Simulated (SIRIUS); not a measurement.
Write the native input for SIRIUS 7.10.0 that does the following.

```yaml
Task: single point
Functional: PW91
Potentials_or_basis: PseudoDojo 0.4.1 PBE standard (scalar relativistic)
Cutoff: 1152 eV
Density_cutoff: 4606 eV
k_mesh: 5 × 5 × 5
Occupations: fermi-dirac, width 0.05 eV
Spin: no spin polarisation
Libxc_names: "[\"XC_GGA_X_PW91\", \"XC_GGA_C_PW91\"]"
Energy_tol: 1e-08 Ha
Density_tol: 1e-06
Mixer: anderson
Mixing_beta: 0.7
Max_scf: 100
Radial_cutoff_for_the_potentials'_integrals: 6.5 bohr
```

The system is Ti3AlC.

```
CELL_PARAMETERS angstrom
4.16994 0.00000 0.00000
0.00000 4.16994 0.00000
0.00000 0.00000 4.16994
ATOMIC_POSITIONS crystal
Ti 0.00000 0.50000 0.50000
Ti 0.50000 0.00000 0.50000
Ti 0.50000 0.50000 0.00000
Al 0.00000 0.00000 0.00000
C 0.50000 0.50000 0.50000
```

The cell comes from a database or a generator and needn't be the stable form of this composition.

The input as run:

sirius.json

```json
{
  "control": {
    "processing_unit": "cpu",
    "verbosity": 2,
    "num_bands_to_print": 31,
    "print_forces": true,
    "print_stress": true
  },
  "parameters": {
    "electronic_structure_method": "pseudopotential",
    "xc_functionals": ["XC_GGA_X_PW91", "XC_GGA_C_PW91"],
    "gk_cutoff": 9.2,
    "pw_cutoff": 18.4,
    "ngridk": [5, 5, 5],
    "shiftk": [0, 0, 0],
    "smearing": "fermi_dirac",
    "smearing_width": 0.0018374661,
    "num_bands": 31,
    "num_mag_dims": 0,
    "num_dft_iter": 100,
    "energy_tol": 1e-08,
    "density_tol": 1e-06
  },
  "iterative_solver": {
    "type": "davidson",
    "min_tolerance": 1e-09,
    "tolerance_scale": [0.1, 0.25]
  },
  "mixer": {
    "type": "anderson",
    "beta": 0.7,
    "max_history": 8
  },
  "settings": {
    "tol_ne": 1e-10,
    "pseudo_grid_cutoff": 6.5
  },
  "unit_cell": {
    "lattice_vectors": [
      [7.880039510553, 0.0, 0.0],
      [0.0, 7.880039510553, 0.0],
      [0.0, 0.0, 7.880039510553]
    ],
    "atom_coordinate_units": "lattice",
    "atom_types": ["Ti", "Al", "C"],
    "atom_files": {
      "Al": "Al.json",
      "Ti": "Ti.json",
      "C": "C.json"
    },
    "atoms": {
      "Ti": [
        [0.0, 0.5, 0.5],
        [0.5, 0.0, 0.5],
        [0.5, 0.5, 0.0]
      ],
      "Al": [
        [0.0, 0.0, 0.0]
      ],
      "C": [
        [0.5, 0.5, 0.5]
      ]
    }
  }
}
```

Potentials or basis: PseudoDojo 0.4.1 PBE standard (scalar relativistic).

Launch:

```console
$ upf_to_json Al.upf
$ upf_to_json Ti.upf
$ upf_to_json C.upf
$ OMP_NUM_THREADS=1 sirius.scf --input=sirius.json --output=out.json --task=0
```

It gave:

- Pressure: 1.0 GPa
- Band gap on the k mesh: none (metal or under the smearing width)

Caveat: the potentials were made for another functional, which shifts forces and pressure.

It took 69 s on 1 thread of Arm Neoverse V2, on a shared host, peak memory 0.38 GiB.
